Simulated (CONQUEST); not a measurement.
# NbRu (Pm-3m) in CONQUEST: settings compared

Aim: see how the results for NbRu move with the level of theory and the settings. Levels: WC, LDA. Tasks: single point.

Everything below comes from runs of CONQUEST 1.3. Logs are shortened: lines on timing, memory, paths and dates and some standing lists are left out, and cuts for length are marked.

### 1 The crystal as given

Symmetry: Pm-3m, No. 221, cubic system. Conventional cell: a = 3.184 Å, b = 3.184 Å, c = 3.184 Å, α = 90.00°, β = 90.00°, γ = 90.00°. Ru (site symmetry m-3m) has 8 Nb at 2.76 Å as nearest neighbours. Nb (site symmetry m-3m) is surrounded by 8 Ru at 2.76 Å.

### 2 Single point, WC

The input, Conquest_input:

```
IO.Title NbRu
IO.Coordinates coords.dat
IO.FractionalAtomicCoords T
IO.Iprint 2
IO.Iprint_init 1
General.NumberOfSpecies 2
General.PseudopotentialType hamann
General.FunctionalType 104
General.DifferentFunctional T
AtomMove.TypeOfRun static
AtomMove.FullStress T
Grid.GridCutoff 120
DM.SolutionMethod diagon
Diag.MPMesh T
Diag.GammaCentred T
Diag.MPMeshX 5
Diag.MPMeshY 5
Diag.MPMeshZ 5
Diag.kT 0.00099223
minE.SCTolerance 1e-6
SC.MaxIters 100
IO.AtomChargeOutput T
IO.DumpChargeDensity T
IO.DumpTotPot T
%block ChemicalSpeciesLabel
1 101.070 Ru
2 92.910 Nb
%endblock
```

The input, coords.dat:

```
    6.0168879808     0.0000000000     0.0000000000
    0.0000000000     6.0168879808     0.0000000000
    0.0000000000     0.0000000000     6.0168879808
2
  0.5000000000   0.5000000000   0.5000000000 1 T T T
  0.0000000000   0.0000000000   0.0000000000 2 T T T
```

Potentials or basis: PseudoDojo NC PBEsol, DZ, grid cutoff 120 Ha.

On the command line:

```sh
> Conquest
```

The log of the run:

```text
Simulation cell dimensions:     6.0169 a0 x     6.0169 a0 x     6.0169 a0

      Atomic coordinates (a0)
         Atom         X         Y         Z  Species
            1    3.0084    3.0084    3.0084        1
            2    0.0000    0.0000    0.0000        2

         Monkhorst-Pack mesh:   5 x   5 x   5 gamma-centred
        This calculation includes non-local pseudopotentials,
         with a maximum core radius of      8.30698119

    Job title: NbRu
    Job to be run: static calculation

[... 5 lines left out ...]
      Using Fermi-Dirac smearing

    Integration grid size:     32 x   32 x   32

    Integration grid spacing:  0.188 a0 x 0.188 a0 x 0.188 a0

    Number of species:  2
    --------------------------------------------------------
    |   #  mass (au)  Charge (e)  SF Rad (a0)  NSF  Label  |
    --------------------------------------------------------
    |   1    101.070      16.000        8.273   16  Ru     |
    |   2     92.910      13.000        8.649   16  Nb     |
    --------------------------------------------------------
          SCF tolerance:                 0.00000100
          SCF iterations:               100

    The functional used will be GGA WC

           radial cut-off to be used is taken to be max PAO cut-off radius for this species:    7.927485

           greatest ang. mom. for making density from PAOs:  2

           radial cut-off to be used is taken to be max PAO cut-off radius for this species:    8.306981

           greatest ang. mom. for making density from PAOs:  2
    Minimum blocs/proc is      512. Maximum blocs/proc is      512
    set_atom_dens: In set_atomic_density, electrons :      29.000000000000
 matrix_size & matrix_size_padH =           32          32

    Screened ion int: energy:    -125.307137961462 Ha

    new_SC_potl: Starting.  Tolerance:  0.10000E-05

    PulayMixSC: Starting Pulay mixing, A_up =  0.500 A_dn =  0.500
    PulayMixSC: Spin non-polarised calculation.
          Harris-Foulkes Energy            :      -163.450660290739648 Ha
          GroundState Energy (E-(1/2)TS)   :      -163.450846870945639 Ha
          Free Energy (E-TS)               :      -163.451033451151602 Ha
          DFT Total Energy                 :      -163.354680622899195 Ha
          Total number of electrons        :        28.999999999999222
    PulayMixSC: Pulay iteration     1 residual:              0.51179E-02
          Harris-Foulkes Energy            :      -163.418032045030486 Ha
          GroundState Energy (E-(1/2)TS)   :      -163.418180836801156 Ha
          Free Energy (E-TS)               :      -163.418329628571797 Ha
          DFT Total Energy                 :      -163.261652878170651 Ha
          Total number of electrons        :        29.000013349334935
    PulayMixSC: Pulay iteration     2 residual:              0.50826E-02
          Harris-Foulkes Energy            :      -163.424439169254754 Ha
          GroundState Energy (E-(1/2)TS)   :      -163.424664095422457 Ha
          Free Energy (E-TS)               :      -163.424889021590161 Ha
          DFT Total Energy                 :      -163.231615237948972 Ha
          Total number of electrons        :        29.000016612099223
    PulayMixSC: Pulay iteration     3 residual:              0.50671E-02
          Harris-Foulkes Energy            :      -163.397432421376635 Ha
          GroundState Energy (E-(1/2)TS)   :      -163.397701605672722 Ha
          Free Energy (E-TS)               :      -163.397970789968781 Ha
          DFT Total Energy                 :      -163.397273907793078 Ha
          Total number of electrons        :        29.000022882616566
    PulayMixSC: Pulay iteration     4 residual:              0.33899E-03
          Harris-Foulkes Energy            :      -163.397506542289477 Ha
          GroundState Energy (E-(1/2)TS)   :      -163.397747867850796 Ha
          Free Energy (E-TS)               :      -163.397989193412116 Ha
          DFT Total Energy                 :      -163.396857683081691 Ha
          Total number of electrons        :        29.000025048142053
    PulayMixSC: Pulay iteration     5 residual:              0.31559E-03
          Harris-Foulkes Energy            :      -163.397403819626760 Ha
          GroundState Energy (E-(1/2)TS)   :      -163.397675194589226 Ha
          Free Energy (E-TS)               :      -163.397946569551721 Ha
          DFT Total Energy                 :      -163.397167034792801 Ha
          Total number of electrons        :        29.000027485833606
    PulayMixSC: Pulay iteration     6 residual:              0.21397E-03
          Harris-Foulkes Energy            :      -163.397398684218075 Ha
          GroundState Energy (E-(1/2)TS)   :      -163.397663823447800 Ha
          Free Energy (E-TS)               :      -163.397928962677554 Ha
          DFT Total Energy                 :      -163.397394975148586 Ha
          Total number of electrons        :        29.000026822731318
    PulayMixSC: Pulay iteration     7 residual:              0.23805E-04
          Harris-Foulkes Energy            :      -163.397399944684480 Ha
          GroundState Energy (E-(1/2)TS)   :      -163.397664539898614 Ha
          Free Energy (E-TS)               :      -163.397929135112776 Ha
          DFT Total Energy                 :      -163.397398950413390 Ha
          Total number of electrons        :        29.000026634343520
    PulayMixSC: Pulay iteration     8 residual:              0.13437E-04
          Harris-Foulkes Energy            :      -163.397400858551123 Ha
          GroundState Energy (E-(1/2)TS)   :      -163.397664814185049 Ha
          Free Energy (E-TS)               :      -163.397928769819003 Ha
          DFT Total Energy                 :      -163.397400858542539 Ha
          Total number of electrons        :        29.000027833382703
    PulayMixSC: Pulay iteration     9 residual:              0.11416E-06
    PulayMixSC: Reached SCF tolerance of  0.11416E-06 after      9 iterations
      | Number of electrons      =        29.000028
      |* band energy as 2Tr[K.H] =       -33.568357772568504 Ha
      |  screened ion-ion energy =      -125.307137961462189 Ha
      |  Ha correction           =         1.677991567533369 Ha
      |  XC correction           =        -6.199896082626036 Ha
      | GS Energy as E-(1/2)TS   =      -163.397664814185049 Ha
      | Free Energy as E-TS      =      -163.397928769819003 Ha
      |* Harris-Foulkes energy   =      -163.397400858551123 Ha
      |* DFT total energy        =      -163.397400858542539 Ha
      |  estimated accuracy      =        -0.000000000008583 Ha

    force: Forces on atoms (Ha/a0)
    force:  Atom   X              Y              Z
    force:     1  -0.0000000000  -0.0000000000  -0.0000000000
    force:     2  -0.0000000000   0.0000000000   0.0000000000

    force: Maximum force :        0.00000000(Ha/a0) on atom         2 in z direction
    force: Force Residual:        0.00000000 Ha/a0
    force: Total stress:          9.87659562     0.00000000     0.00000000 GPa
                             0.00000000     9.87659562     0.00000000
                             0.00000000     0.00000000     9.87659562
    force: Average pressure:     -9.87659562 GPa

    force: Finished force
    get_E_and_F: Change in energy during last step of electronic optimisation: -0.91387E-06

    BIBLIOGRAPHY: Please consider citing the following references in the conquest.bib file

    CONQUEST:         Bowler2002pt, Miyazaki2004, Nakata2020
    Basis:            Bowler2019
    DM:               Bowler:2006xr
    Pseudopotentials: Hamann2013, Bowler2019
    XC functional:    Wu2006

    Warnings written to file Conquest_warnings; please check
```

It took 42 s on 1 thread of Intel Xeon Platinum 8375C at 2.90GHz (Ice Lake), shared host; peak memory 0.51 GiB.

What came out:

```yaml
Free_energy: -4446.2842 eV
Pressure: -9.9 GPa
Band_gap_on_the_k_mesh: none (metal or under the smearing width)
Mulliken_charges: Ru -0.29; Nb +0.29 e
```

Caveat: the k mesh is coarse (spacing up to 0.39 Å⁻¹), so the values aren't converged; the potentials were made for another functional, which shifts forces and pressure; the atomic basis is small; Mulliken charges move with the basis; the basis of atomic orbitals isn't converged, which shifts pressures, moduli and gaps.

### 3 Single point, LDA

Conquest_input, as its differences from that of step 2:

```diff
@@ -7,3 +7,3 @@
 General.PseudopotentialType hamann
-General.FunctionalType 104
+General.FunctionalType 3
 General.DifferentFunctional T
@@ -15,6 +15,6 @@
 Diag.GammaCentred T
-Diag.MPMeshX 5
-Diag.MPMeshY 5
-Diag.MPMeshZ 5
-Diag.kT 0.00099223
+Diag.MPMeshX 6
+Diag.MPMeshY 6
+Diag.MPMeshZ 6
+Diag.kT 0.00367493
 minE.SCTolerance 1e-6
```

coords.dat is that of step 2.

Potentials or basis: PseudoDojo NC PBEsol, DZP, grid cutoff 120 Ha.

On the command line:

```sh
> Conquest
```

The log of the run:

```text
Simulation cell dimensions:     6.0169 a0 x     6.0169 a0 x     6.0169 a0

      Atomic coordinates (a0)
         Atom         X         Y         Z  Species
            1    3.0084    3.0084    3.0084        1
            2    0.0000    0.0000    0.0000        2

         Monkhorst-Pack mesh:   6 x   6 x   6 gamma-centred
        This calculation includes non-local pseudopotentials,
         with a maximum core radius of      8.30698119

    Job title: NbRu
    Job to be run: static calculation

[... 5 lines left out ...]
      Using Fermi-Dirac smearing

    Integration grid size:     32 x   32 x   32

    Integration grid spacing:  0.188 a0 x 0.188 a0 x 0.188 a0

    Number of species:  2
    --------------------------------------------------------
    |   #  mass (au)  Charge (e)  SF Rad (a0)  NSF  Label  |
    --------------------------------------------------------
    |   1    101.070      16.000        8.273   19  Ru     |
    |   2     92.910      13.000        8.649   19  Nb     |
[... 70 lines left out ...]
    PulayMixSC: Pulay iteration     8 residual:              0.26286E-06
    PulayMixSC: Reached SCF tolerance of  0.26286E-06 after      8 iterations
      | Number of electrons      =        29.000021
      |* band energy as 2Tr[K.H] =       -33.587779014662061 Ha
      |  screened ion-ion energy =      -125.307137961462189 Ha
      |  Ha correction           =         1.700922855915045 Ha
      |  XC correction           =        -6.032770718889023 Ha
      | GS Energy as E-(1/2)TS   =      -163.228604236040042 Ha
      | Free Energy as E-TS      =      -163.230444617846643 Ha
      |* Harris-Foulkes energy   =      -163.226763854233468 Ha
      |* DFT total energy        =      -163.226763854026728 Ha
      |  estimated accuracy      =        -0.000000000206740 Ha

    force: Forces on atoms (Ha/a0)
    force:  Atom   X              Y              Z
    force:     1  -0.0000000000   0.0000000000   0.0000000000
    force:     2  -0.0000000000   0.0000000000  -0.0000000000

    force: Maximum force :        0.00000000(Ha/a0) on atom         2 in z direction
    force: Force Residual:        0.00000000 Ha/a0
    force: Total stress:         10.93484431     0.00000000     0.00000000 GPa
                             0.00000000    10.93484431     0.00000000
                             0.00000000     0.00000000    10.93484431
    force: Average pressure:    -10.93484431 GPa

    force: Finished force
    get_E_and_F: Change in energy during last step of electronic optimisation:  0.84516E-06

    BIBLIOGRAPHY: Please consider citing the following references in the conquest.bib file

    CONQUEST:         Bowler2002pt, Miyazaki2004, Nakata2020
    Basis:            Bowler2019
    DM:               Bowler:2006xr
    Pseudopotentials: Hamann2013, Bowler2019
    XC functional:    Perdew1992

    Warnings written to file Conquest_warnings; please check
```

It took 74 s on 1 thread of Intel Xeon Platinum 8375C at 2.90GHz (Ice Lake), shared host; peak memory 0.61 GiB.

Results:

* Free energy: -4441.7267 eV
* Pressure: -10.9 GPa
* Band gap on the k mesh: none (metal or under the smearing width)
* Mulliken charges: Ru -0.56; Nb +0.56 e

Levels at points of the mesh, in eV from the Fermi level:
| k point | band 10 | band 11 | band 12 | band 13 | band 14 | band 15 | band 16 | band 17 | band 18 | band 19 |
| --- | --- | --- | --- | --- | --- | --- | --- | --- | --- | --- |
| (0.00, 0.00, 0.00) | -5.59 | -5.59 | -2.21 | -2.21 | -2.21 | 0.85 | 0.85 | 3.41 | 3.41 | 3.41 |
| (0.00, 0.00, 0.50) | -3.97 | -3.60 | -2.23 | -2.07 | -2.07 | -1.18 | -0.18 | -0.18 | 1.10 | 1.79 |
| (0.00, 0.50, 0.00) | -3.97 | -3.60 | -2.23 | -2.07 | -2.07 | -1.18 | -0.18 | -0.18 | 1.10 | 1.79 |
| (0.00, 0.50, 0.50) | -5.43 | -3.85 | -3.85 | -0.21 | 0.12 | 1.25 | 1.25 | 1.37 | 3.20 | 3.79 |
| (0.50, 0.00, 0.00) | -3.97 | -3.60 | -2.23 | -2.07 | -2.07 | -1.18 | -0.18 | -0.18 | 1.10 | 1.79 |
| (0.50, 0.00, 0.50) | -5.43 | -3.85 | -3.85 | -0.21 | 0.12 | 1.25 | 1.25 | 1.37 | 3.20 | 3.79 |
| (0.50, 0.50, 0.00) | -5.43 | -3.85 | -3.85 | -0.21 | 0.12 | 1.25 | 1.25 | 1.37 | 3.20 | 3.79 |
| (0.50, 0.50, 0.50) | -3.33 | -3.33 | -2.81 | -2.81 | -2.81 | -0.14 | -0.14 | 3.34 | 3.34 | 7.42 |

Caveat: the potentials were made for another functional, which shifts forces and pressure; Mulliken charges move with the basis; the basis of atomic orbitals isn't converged, which shifts pressures, moduli and gaps.
